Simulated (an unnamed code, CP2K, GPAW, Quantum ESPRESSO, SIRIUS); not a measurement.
## The equilibrium volume of SnAs

Symmetry: Fm-3m, No. 225, cubic system. Conventional cell: a = 5.681 Å, b = 5.681 Å, c = 5.681 Å, α = 90.00°, β = 90.00°, γ = 90.00°. Around Sn (site symmetry m-3m) lie 6 As at 2.84 Å. As (site symmetry m-3m) has 6 Sn at 2.84 Å as nearest neighbours.

| rung | level | program and potentials | cutoff (eV) | k mesh | smearing | task | core time | chip | equilibrium volume (Å³/atom) | notes |
| --- | --- | --- | --- | --- | --- | --- | --- | --- | --- | --- |
| LDA | LDA | unnamed code, all-electron LAPW, scalar-relativistic | - | 8 × 8 × 8 | fermi-dirac 0.05 | relaxation of cell and atoms | 6 s | AMD EPYC 9R45 Zen 5 | 22.81 | - |
| GGA + dispersion | PBEsol+D4 | unnamed code, all-electron LAPW, scalar-relativistic | - | 8 × 8 × 8 | fermi-dirac 0.05 | relaxation of cell and atoms | 6.3 s | AMD EPYC 9R45 Zen 5 | 22.79 | - |
| GGA + dispersion | BLYP+D4 | unnamed code, all-electron LAPW, scalar-relativistic | - | 8 × 8 × 8 | fermi-dirac 0.05 | relaxation of cell and atoms | 8 s | AMD EPYC 9R45 Zen 5 | 24.27 | - |
| GGA | PBEsol | unnamed code, all-electron LAPW, scalar-relativistic | - | 8 × 8 × 8 | fermi-dirac 0.05 | relaxation of cell and atoms | 22 s | Arm Neoverse V1 | 23.36 | - |
| GGA + dispersion | PBEsol+D3(BJ) | unnamed code, all-electron LAPW, scalar-relativistic | - | 8 × 8 × 8 | fermi-dirac 0.05 | relaxation of cell and atoms | 22 s | AMD EPYC 7R43 Zen 3 | 22.46 | - |
| GGA + dispersion | BLYP+D3(BJ) | unnamed code, all-electron LAPW, scalar-relativistic | - | 8 × 8 × 8 | fermi-dirac 0.05 | relaxation of cell and atoms | 29 s | Arm Neoverse V1 | 23.93 | - |
| LDA | LDA | GPAW, the program's PAW data sets (release 1.2.1) made for this functional | 600 | 7 × 7 × 7 | fermi-dirac 0.05 | equation of state | - | - | 22.74 | - |
| LDA | LDA | CP2K, GTH_POTENTIALS Sn GTH-PADE-q4, As GTH-PADE-q5; TZVP-MOLOPT-PBE-GTH basis | - | 8 × 8 × 8 | fermi-dirac 0.05 | equation of state | - | - | 22.70 | atomic basis |
| LDA | LDA | Quantum ESPRESSO, PseudoDojo 0.4.1 SR LDA standard | 1088 | 8 × 8 × 8 | fermi-dirac 0.05 | equation of state | - | - | 22.82 | - |
| GGA | PBEsol | Quantum ESPRESSO, PseudoDojo 0.4.1 SR PBEsol standard | 1143 | 8 × 8 × 8 | fermi-dirac 0.05 | equation of state | - | - | 23.38 | - |
| LDA | LDA | SIRIUS, all-electron FP-LAPW, apw+lo standard | - | 8 × 8 × 8 | fermi-dirac 0.05 | equation of state | - | - | 22.80 | - |
| GGA | PBEsol | SIRIUS, all-electron FP-LAPW, apw+lo standard | - | 8 × 8 × 8 | fermi-dirac 0.05 | equation of state | - | - | 23.34 | - |

Times are single runs on shared hosts and different chips, so they are rough; meshes, cutoffs and the tasks' sizes weigh on the time. All rows: no spin polarisation. Smearing widths are in eV. For a metal such meshes aren't converged. Meshes differ between rows, which moves values too. Meshes are those of the run's cell of 2 atoms unless a note names another. Relaxations start from the cell shown or near it and stop with a little pressure left. The cell shown, of 22.92 Å³ an atom, is the runs' start and not the measured value. Misses use the values as printed. Runs on faulty files, with rough fits or with known faults for this quantity aren't shown. PBE isn't shown for this crystal. No row holds spin-orbit coupling.

Measured: 23.43 Å³/atom (arxiv:1910.07426).

Question: Which of the timed runs without a coarse mesh or an atomic basis is the cheapest that comes within 1.5 % of the measured equilibrium volume?

Answer: PBEsol (unnamed code, all-electron LAPW, scalar-relativistic): 23.36 Å³/atom in 22 s. One crystal doesn't make the level reliable, since errors can cancel. The runs are for a static lattice, while measurements hold temperature and zero-point motion.

Quantum ESPRESSO was version 7.5.
